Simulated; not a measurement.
Here is a calculation.

The input input.yaml:

```yaml
crystal:
  lattice:
    - [0.0, 2.9785, 2.9785]
    - [2.9785, 0.0, 2.9785]
    - [2.9785, 2.9785, 0.0]
  atoms:
    - { symbol: Eu, position: [0.0, 0.0, 0.0], spin: 7.0 }
    - { symbol: S, position: [0.5, 0.5, 0.5] }
hamiltonian:
  xc: pbe
  pseudopotentials: { kind: paw }
magnetization:
  spin_polarized: true
kpoints:
  mp_grid: { grid: [8, 8, 8] }
scf:
  occupations: { method: fermi_dirac, width: 0.05 }
output:
  forces: true
  stress: true
  eigenvalues: true
```

Potentials or basis: built-in PAW.

Run with:

```bash
$ dft run input.yaml --threads 2 --pin off --max-ram 5120MiB --backend cpu --events-out ev --progress --plain --runs-dir out
```

Predict the absolute moment.

7.11 μB per cell.

Predict the pressure.

-2.5 GPa.

Caveat: spin-orbit coupling is left out, which moves the levels of the heavy elements; a cell with one magnetic atom can't hold antiferromagnetic order, which such compounds often take; without U or exact exchange the f levels are misplaced, which can close gaps and shift moments and volumes. The state reached can hang on the start; a lower one may exist.

**Experimental background.**

From “Crystal-field mediated electronic transitions of EuS up to 35 GPa”, 2022, pmc:8786971, for a powder of EuS at 300 K: band gap 1.72 eV (optical).

Measured gap of EuS: 1.72 eV (optical; 300 K; powder; “Crystal-field mediated electronic transitions of EuS up to 35 GPa”, 2022, pmc:8786971). This calculation gives 0.00 eV (-1.72 eV). So large a miss can be the level of theory's own, or it may mean another phase, state or a wrong row. Spin-orbit coupling on Eu is left out. The value is that of PBE on a finite k mesh, which can miss the band edges, without temperature or zero-point motion. Semilocal functionals fall short of measured gaps as a rule. The run's magnetic order (collinear spin, ferromagnetic start) needn't be the measured crystal's.
